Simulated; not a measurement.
## GaSb: energy above lowest point against volume scale

Free energy against uniform scaling of the volume at fixed shape and fractions; periodic cell, basis, potentials, k mesh and filling as listed. The results are calculated, by an electronic-structure code.

The cell before it is scaled or strained (space group I-4m2, No. 119):
```
cell vectors (Å)
  -2.7534     2.7534     1.5907
   2.7534    -2.7534     1.5907
   2.7534     2.7534    -1.5907
atoms (fractions of the cell vectors)
Ga  0.25000  0.75000  0.50000
Sb  0.00000  0.00000  0.00000
```

Settings of every row: functional PBEsol; dispersion none; potentials all-electron LAPW; k mesh 8x8x8; k shift 0x0x0; occupations fermi dirac; smearing width 0.02 eV; spin none; SCF threshold exponent -9.

Limits: coarse k mesh, up to 40 meV an atom off; the cell comes from a prototype or a list of computed structures and needn't be the stable phase.

```csv
row,volume scale,V (Å³/atom),energy above lowest point (meV/atom)
1,0.94,22.672,0
2,0.97,23.395,1.2
3,1,24.119,?
4,1.03,24.842,26.1
5,1.06,25.566,47.3
```

Question: what energy above lowest point should row 3 give?

Worked fit of energy above lowest point. Take u = (V_r/V)^(2/3) − 1 with V_r = 24.118 Å³ an atom, which is twice the finite (Eulerian) strain; such expansions in the strain, on which the Birch-Murnaghan equation of state is built, carry the rest volume and the bulk modulus. The shown rows have u = 0.04208, 0.0205, -0.01953, -0.03812. Least squares give energy above lowest point = 10.33 − 626.6 × u + 9037 × u² meV/atom; a straight line predicts inner rows, each left out in turn, worse (root mean square 8.4 against 0.21 meV/atom). The rows lie off it by 0.0, -0.1, 0.1, 0.0. Its lowest point lies at u = 0.0347, or V = 22.92 Å³ an atom, and the curvature there gives the bulk modulus at fixed shape and fractions, B = (4/9)(1 + u)² E″(u)/V = 60.1 GPa. Letting shape and atoms relax would as a rule lower it, by much in layered, chain or molecular crystals. The withheld row has u = -3e-05, so the fit gives 10.33 − 626.6 × (-3e-05) + 9037 × (-3e-05)² = 10.3 meV/atom.

The calculation gave 10.4 meV/atom. The fit lies 0.1 meV/atom (0.21 % of the column's range) below it, one unit of the last digit.

Run times: 5 timed runs behind this (inputs of 2 atoms) needed 23 to 24 s of wall time each (median 24 s), on one thread of Arm Neoverse V2. The hosts were shared, and the program was a development build.
